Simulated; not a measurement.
# AlGaN2 (P-4m2): reference runs

Reference runs on AlGaN2: the cell as given and a disturbed copy.

Everything below comes from runs of the program. Logs are shortened: lines on timing, memory, paths and dates and some standing lists are left out, and cuts for length are marked.

## Step 1: The crystal as given

Symmetry: P-4m2, No. 115, tetragonal system. Conventional cell: a = 3.141 Å, b = 3.141 Å, c = 4.424 Å, α = 90.00°, β = 90.00°, γ = 90.00°. Ga (site symmetry -4m2) has 4 N at 1.95 Å as nearest neighbours. Around Al (site symmetry -4m2) lie 4 N at 1.89 Å. N (site symmetry 2mm) has 2 Al at 1.89 Å and 2 Ga at 1.95 Å as nearest neighbours.

The cell comes from a database or a generator and needn't be the stable form of this composition.

## Step 2: Single point, PBE

File input.yaml:

```yaml
crystal:
  lattice:
    - [3.1408770487, 0.0, 0.0]
    - [0.0, 3.1408770487, 0.0]
    - [0.0, 0.0, 4.42383794]
  atoms:
    - { symbol: Ga, position: [0.0, 0.0, 0.0] }
    - { symbol: Al, position: [0.5, 0.5, 0.5] }
    - { symbol: "N", position: [0.0, 0.5, 0.26173519] }
    - { symbol: "N", position: [0.5, 0.0, 0.73826481] }
hamiltonian:
  xc: pbe
  pseudopotentials: { kind: paw }
kpoints:
  mp_grid: { grid: [9, 9, 6] }
scf:
  occupations: { method: fermi_dirac, width: 0.05 }
output:
  forces: true
  stress: true
  eigenvalues: true
```

Potentials or basis: built-in PAW.

Started as:

```console
> dft run input.yaml --threads 2 --pin off --max-ram 5120MiB --backend cpu --events-out ev --progress --plain --runs-dir out
```

The program printed:

```text
Warning: RAYON_NUM_THREADS=2 ignored (pool sized by the plan → 2); use --threads N
Engine: dft, aarch64-unknown-linux-gnu
Pseudopotentials: kind: paw
Pseudopotential: Ga, paw, valence charge 13, recommended cutoff 420 eV (normal), Ga.paw
Pseudopotential: Al, paw, valence charge 3, recommended cutoff 420 eV (normal), Al.paw
Pseudopotential: N, paw, valence charge 5, recommended cutoff 420 eV (normal), N.paw
Functional definition: PBE
  parameter kappa = 0.804
  parameter beta = 0.06672455060314922
  exchange = pbe_x(kappa = kappa, mu = beta*pi^2/3)
  correlation = pbe_c(beta = beta)
Crystal: 4 atoms, lattice volume = 43.642 Å³
Basis set: ecut = 420 eV, 855 PW (Γ), exchange–correlation on 48×48×60 points (8 copies of the dense FFT grid, shifted against one another)
Bands: 17, of which v1, the nominal top of the filled ones, is band 13 counted from 1 (12 counted from 0)
Symmetry: 8 space group operations
Space group: P-4m2 (ITA 115), of the structure as read, at distance tolerance 3.5e-5 Å
k-points: 60 of 486 (time reversal used)
Non-local potential: Ga, projectors of the file, l = 0: 2, l = 1: 2, l = 2: 3, l = 3: 1
Non-local potential: Al, projectors of the file, l = 0: 2, l = 1: 2, l = 2: 1
Non-local potential: N, projectors of the file, l = 0: 2, l = 1: 2, l = 2: 1
PAW form: soft (Blöchl's): semilocal exchange-correlation on the pseudo side does not see the compensation charge
PAW one-centre angular grid: Ga, 590 points (default); XC on 64 Gauss nodes
PAW one-centre angular grid: Al, 110 points (default); XC on 64 Gauss nodes
PAW one-centre angular grid: N, 110 points (default); XC on 64 Gauss nodes
Initial density: superposition of atomic densities (neutral atoms: chi_scale 0, normalization atom), corrected by the library's trained network
Initial wavefunctions: pseudopotential atomic-orbital guess
Functional: x = pbe(κ = 0.804, μ = 0.2195149727645171), c = pbe(β = 0.06672455060314922)
SCF iter   1: F=—  HF=-5092.092107 eV  |F-HF|=—  |Δ(HF+E_count)|=         —  Δρ=1.03e-3  dr2=3.79e-4  ethr=1.77e-3  ⟨swp⟩=5.5  Hψ=5054  notcnv=0
preconditioner: auto → none  [insulator: Δε(μ)=2.833 eV  Ē_g=15.662 eV  σ=0.050 eV  W_gap=1.00  n_scr=14 (ndim 8)  ℏωp=28.7 eV  f_vac=0.000  D(μ)=0.00/eV (n_scr^D=0)  ε∞_Penn≈4.3]
SCF iter   2: F=—  HF=-5092.092519 eV  |F-HF|=—  |Δ(HF+E_count)|=   4.12e-4  Δρ=5.23e-4  dr2=4.02e-5  ethr=1.46e-6  ⟨swp⟩=2.0  Hψ=2271  notcnv=0
SCF iter   3: F=—  HF=-5092.092574 eV  |F-HF|=—  |Δ(HF+E_count)|=   5.48e-5  Δρ=1.62e-4  dr2=4.09e-6  ethr=1.55e-7  ⟨swp⟩=2.0  Hψ=1652  notcnv=0
SCF iter   4: F=—  HF=-5092.092587 eV  |F-HF|=—  |Δ(HF+E_count)|=   1.33e-5  Δρ=4.74e-5  dr2=2.81e-7  ethr=1.57e-8  ⟨swp⟩=2.0  Hψ=1800  notcnv=0
iter 5 did not close the SCF: its close was put off for the readings that it lacked (scf_convergence_deferred on its scf_iter line)
SCF iter   5: F=-5092.092588 eV  HF=-5092.092588 eV  |F-HF|=1.15e-7  |Δ(HF+E_count)|=   8.31e-7  Δρ=1.77e-5  dr2=3.98e-8  ethr=1.08e-9  ⟨swp⟩=2.0  Hψ=1800  notcnv=0
SCF iter   6: F=-5092.092588 eV  HF=-5092.092588 eV  |F-HF|=3.14e-9  |Δ(HF+E_count)|=   1.24e-7  Δρ=2.95e-6  dr2=1.36e-9  ethr=1.53e-10  ⟨swp⟩=1.9  Hψ=3240  notcnv=0
SCF 1 converged in 6 iterations: F = -5092.092588 eV  dr2 = 1.36e-9
SCF converged after 6 iterations
Free energy (F): -5092.092588 eV
Harris-Foulkes:  -5092.092588 eV  (|F-HF|=3.14e-9)
Internal energy: -5092.092588 eV  (E = F + TS)
E sigma→0 (E₀):  -5092.092588 eV
Fermi energy:    9.878433 eV
--- Per-component energies (eV) ---
  E_band       = 1.705452
  E_kinetic    = 406.686621
  E_local      = -2465.613609  (includes V_loc(G=0)·N_el)
  E_nonlocal   = 529.869690
  E_hartree    = 1116.740307
  E_xc         = -230.682966
  E_vxc        = -242.167128  (∫ρ·V_xc dr)
  E_paw        = -2715.483037  (= ΣΔE_a)
  E_vpaw       = -460.550264  (= ΣTr[D̂ρ^β])
  E_aug_tail   = 0.000128  (compensation charges beyond the density's cutoff)
  E_ewald      = -1733.609721
  E_smearing   = -0.000000  (= −TS)
  E_closure    = -0.000000  (closes the sum)
  Σ components = -5092.092588   (vs F -5092.092588, Δ=0.00e0)
--- Forces (eV/Å), atoms counted from 1 ---
  atom   1  Ga    -0.00000000     0.00000000     0.00000000
  atom   2  Al    -0.00000000     0.00000000     0.00000000
  atom   3  N      0.00000000     0.00000000    -0.00126101
  atom   4  N      0.00000000     0.00000000     0.00126101
  max |Σ_I F_I| component: 4.16e-17 eV/Å
--- Stress (GPa, compression-positive) ---
        5.079051       0.000000       0.000000
        0.000000       5.079051       0.000000
       -0.000000       0.000000       5.037489
  P = ⅓ Tr σ = 5.0652 GPa (50.652 kbar)
--- Band table (eV; the first three rows and the last of 60) ---
  k-point 0: bands = ["-7.0787", "-5.6696", "-4.6041", "-4.6041", "-4.5575", "-4.4067", "-3.2956", "2.8915", "6.0954", "6.0954", "8.1802", "8.4155", "8.4155", "11.2509", "12.0137", "16.0606", "19.6980"]
  k-point 1: bands = ["-6.9615", "-5.7008", "-4.6059", "-4.6059", "-4.5542", "-4.4066", "-3.5422", "3.2172", "6.2166", "6.2166", "7.6039", "8.2368", "8.2368", "11.8110", "12.4319", "16.2043", "19.2156"]
  k-point 2: bands = ["-6.6487", "-5.8236", "-4.6096", "-4.6096", "-4.5411", "-4.4065", "-4.0254", "3.9765", "6.5478", "6.5478", "6.5604", "7.7948", "7.7948", "12.8982", "13.3383", "16.4914", "18.0841"]
  k-point 59: bands = ["-5.6918", "-5.6710", "-4.5986", "-4.4609", "-4.4275", "-3.0995", "-3.0587", "3.1921", "3.9128", "4.4109", "4.8553", "5.6096", "5.7910", "14.6729", "14.6886", "17.0501", "18.8368"]
```

Run time: 2.3 s. Hardware: 2 threads of Arm Neoverse V1, shared host; peak memory 0.34 GiB.

Results:

| Property | Result |
| --- | --- |
| Free energy | -5092.0926 eV |
| Pressure | 5.1 GPa |
| Band gap on the k mesh | 2.84 eV, direct |

Caveat: odd divisions of the mesh miss points on the zone boundary, where band edges often lie, so the gap on the mesh can be too wide; the pressure holds a Pulay correction of +0.5 GPa for the finite cutoff. As with any semilocal functional, this PBE gap is likely too small.

## Step 3: Single point, PBE (atoms moved at random, drawn with an rms of 0.05 Å)

File input.yaml:

```yaml
crystal:
  lattice:
    - [3.1408770487, 0.0, 0.0]
    - [0.0, 3.1408770487, 0.0]
    - [0.0, 0.0, 4.42383794]
  atoms:
    - { symbol: Ga, position: [0.012298, 0.00316, -0.00821] }
    - { symbol: Al, position: [0.508036, 0.496808, 0.497239] }
    - { symbol: "N", position: [0.003756, 0.507402, 0.273813] }
    - { symbol: "N", position: [0.496424, -0.006597, 0.734753] }
hamiltonian:
  xc: pbe
  pseudopotentials: { kind: paw }
kpoints:
  mp_grid: { grid: [9, 9, 6] }
scf:
  occupations: { method: fermi_dirac, width: 0.05 }
output:
  forces: true
  stress: true
  eigenvalues: true
  write_density: true
  write_potential: true
  elf: true
  volumetric_format: npy
```

Potentials or basis: built-in PAW.

Started as:

```console
> dft run input.yaml --threads 2 --pin off --max-ram 5120MiB --backend cpu --events-out ev --progress --plain --runs-dir out
```

The program printed:

```text
Warning: RAYON_NUM_THREADS=2 ignored (pool sized by the plan → 2); use --threads N
Engine: dft, aarch64-unknown-linux-gnu
Pseudopotentials: kind: paw
Pseudopotential: Ga, paw, valence charge 13, recommended cutoff 420 eV (normal), Ga.paw
Pseudopotential: Al, paw, valence charge 3, recommended cutoff 420 eV (normal), Al.paw
Pseudopotential: N, paw, valence charge 5, recommended cutoff 420 eV (normal), N.paw
Functional definition: PBE
  parameter kappa = 0.804
  parameter beta = 0.06672455060314922
  exchange = pbe_x(kappa = kappa, mu = beta*pi^2/3)
  correlation = pbe_c(beta = beta)
Crystal: 4 atoms, lattice volume = 43.642 Å³
Basis set: ecut = 420 eV, 855 PW (Γ), exchange–correlation on 48×48×60 points (8 copies of the dense FFT grid, shifted against one another)
Bands: 17, of which v1, the nominal top of the filled ones, is band 13 counted from 1 (12 counted from 0)
Symmetry: 1 space group operations
Space group: P1 (ITA 1), of the structure as read, at distance tolerance 3.5e-5 Å
k-points: 244 of 486 (time reversal used)
Non-local potential: Ga, projectors of the file, l = 0: 2, l = 1: 2, l = 2: 3, l = 3: 1
Non-local potential: Al, projectors of the file, l = 0: 2, l = 1: 2, l = 2: 1
Non-local potential: N, projectors of the file, l = 0: 2, l = 1: 2, l = 2: 1
PAW form: soft (Blöchl's): semilocal exchange-correlation on the pseudo side does not see the compensation charge
PAW one-centre angular grid: Ga, 590 points (default); XC on 64 Gauss nodes
PAW one-centre angular grid: Al, 110 points (default); XC on 64 Gauss nodes
PAW one-centre angular grid: N, 110 points (default); XC on 64 Gauss nodes
Initial density: superposition of atomic densities (neutral atoms: chi_scale 0, normalization atom), corrected by the library's trained network
Initial wavefunctions: pseudopotential atomic-orbital guess
Functional: x = pbe(κ = 0.804, μ = 0.2195149727645171), c = pbe(β = 0.06672455060314922)
SCF iter   1: F=—  HF=-5092.010225 eV  |F-HF|=—  |Δ(HF+E_count)|=         —  Δρ=1.12e-3  dr2=3.00e-4  ethr=1.77e-3  ⟨swp⟩=5.4  Hψ=20678  notcnv=0
preconditioner: auto → none  [insulator: Δε(μ)=2.661 eV  Ē_g=15.610 eV  σ=0.050 eV  W_gap=1.00  n_scr=14 (ndim 8)  ℏωp=28.7 eV  f_vac=0.000  D(μ)=0.00/eV (n_scr^D=0)  ε∞_Penn≈4.4]
SCF iter   2: F=—  HF=-5092.010708 eV  |F-HF|=—  |Δ(HF+E_count)|=   4.83e-4  Δρ=5.49e-4  dr2=4.29e-5  ethr=1.16e-6  ⟨swp⟩=2.2  Hψ=9183  notcnv=0
SCF iter   3: F=—  HF=-5092.010780 eV  |F-HF|=—  |Δ(HF+E_count)|=   7.22e-5  Δρ=1.32e-4  dr2=4.34e-6  ethr=1.65e-7  ⟨swp⟩=2.0  Hψ=6837  notcnv=0
SCF iter   4: F=—  HF=-5092.010788 eV  |F-HF|=—  |Δ(HF+E_count)|=   7.09e-6  Δρ=4.19e-5  dr2=2.05e-7  ethr=1.67e-8  ⟨swp⟩=2.0  Hψ=7314  notcnv=0
iter 5 did not close the SCF: its close was put off for the readings that it lacked (scf_convergence_deferred on its scf_iter line)
SCF iter   5: F=-5092.010788 eV  HF=-5092.010788 eV  |F-HF|=8.77e-8  |Δ(HF+E_count)|=   7.51e-7  Δρ=1.57e-5  dr2=3.34e-8  ethr=7.87e-10  ⟨swp⟩=2.0  Hψ=7320  notcnv=0
SCF iter   6: F=-5092.010788 eV  HF=-5092.010788 eV  |F-HF|=4.66e-9  |Δ(HF+E_count)|=   9.72e-8  Δρ=3.23e-6  dr2=1.51e-9  ethr=1.28e-10  ⟨swp⟩=5.1  Hψ=22929  notcnv=0
SCF 1 converged in 6 iterations: F = -5092.010788 eV  dr2 = 1.51e-9
SCF converged after 6 iterations
Free energy (F): -5092.010788 eV
Harris-Foulkes:  -5092.010788 eV  (|F-HF|=4.66e-9)
Internal energy: -5092.010788 eV  (E = F + TS)
E sigma→0 (E₀):  -5092.010788 eV
Fermi energy:    9.871908 eV
--- Per-component energies (eV) ---
  E_band       = 0.713699
  E_kinetic    = 406.847399
  E_local      = -2444.872889  (includes V_loc(G=0)·N_el)
  E_nonlocal   = 530.003144
  E_hartree    = 1105.793495
  E_xc         = -230.673463
  E_vxc        = -242.133199  (∫ρ·V_xc dr)
  E_paw        = -2715.601584  (= ΣΔE_a)
  E_vpaw       = -460.717552  (= ΣTr[D̂ρ^β])
  E_aug_tail   = 0.000111  (compensation charges beyond the density's cutoff)
  E_ewald      = -1743.507001
  E_smearing   = -0.000000  (= −TS)
  E_closure    = 0.000000  (closes the sum)
  Σ components = -5092.010788   (vs F -5092.010788, Δ=0.00e0)
--- Forces (eV/Å), atoms counted from 1 ---
  atom   1  Ga    -0.64346867     0.01656231     0.93456165
  atom   2  Al    -0.29659585    -0.05380559     0.24039425
  atom   3  N      0.22919590    -0.25461655    -1.38914093
  atom   4  N      0.71086722     0.29185717     0.21419111
  max |Σ_I F_I| component: 6.07e-6 eV/Å
--- Stress (GPa, compression-positive) ---
        9.036835      -0.029859      -2.250293
       -0.029861       3.028160       0.258869
       -2.250306       0.258855       4.872694
  P = ⅓ Tr σ = 5.6459 GPa (56.459 kbar)
--- Band table (eV; the first three rows and the last of 244) ---
  k-point 0: bands = ["-7.0953", "-5.6479", "-4.6902", "-4.6565", "-4.6325", "-4.5037", "-3.3839", "2.8489", "6.0278", "6.1071", "8.0039", "8.3209", "8.5134", "11.1758", "12.1570", "16.0609", "19.4808"]
  k-point 1: bands = ["-6.9812", "-5.6689", "-4.6917", "-4.6584", "-4.6302", "-4.5036", "-3.6350", "3.1644", "6.1496", "6.2248", "7.4946", "8.1245", "8.3353", "11.7030", "12.5658", "16.1990", "19.1513"]
  k-point 2: bands = ["-6.6862", "-5.7526", "-4.6937", "-4.6620", "-4.6210", "-4.5035", "-4.1343", "3.8902", "6.4581", "6.5273", "6.5647", "7.6727", "7.9089", "12.8062", "13.4179", "16.4417", "18.0032"]
  k-point 243: bands = ["-6.0743", "-5.5907", "-4.6602", "-4.5954", "-4.5890", "-4.0522", "-3.5162", "2.6030", "3.5186", "5.6950", "6.5155", "6.9914", "7.6434", "14.4886", "15.1341", "16.4051", "17.2329"]
```

rho_z.tsv:

```text
# z_ang	rho[e/angstrom^3]
# format = dft-planar-average/11
# lattice	3.140877049	0.000000000	0.000000000
# lattice	0.000000000	3.140877049	0.000000000
# lattice	0.000000000	0.000000000	4.423837940
# sites	4
# site	31	0.038626506	0.009925171	-0.036319709
# site	13	1.595678612	1.560412845	2.199704753
# site	7	0.011797134	1.593687296	1.211304338
# site	7	1.559206748	-0.020720366	3.250428198
0.000000	1.795962e0
0.147461	1.353136e0
0.294923	7.857323e-1
0.442384	4.780872e-1
0.589845	4.013985e-1
0.737306	4.345541e-1
[... 22 lines left out ...]
4.128915	1.068243e0
4.276377	1.634799e0
```

Run time: 11 s. Hardware: 2 threads of Arm Neoverse V1, shared host; peak memory 0.48 GiB.

What came out:

| Item | Value |
| --- | --- |
| Free energy | -5092.0108 eV |
| Pressure | 5.6 GPa |
| Largest force | 1.431 eV/Å |
| Band gap on the k mesh | 2.66 eV, direct |

Forces in eV/Å, atoms in the order of the input:
```
Ga  -0.643  0.017  0.935
Al  -0.297 -0.054  0.240
N    0.229 -0.255 -1.389
N    0.711  0.292  0.214
```

Stress tensor (GPa, compression positive):
```
 9.04 -0.03 -2.25
-0.03  3.03  0.26
-2.25  0.26  4.87
```

Caveat: odd divisions of the mesh miss points on the zone boundary, where band edges often lie, so the gap on the mesh can be too wide; the pressure holds a Pulay correction of +0.5 GPa for the finite cutoff.
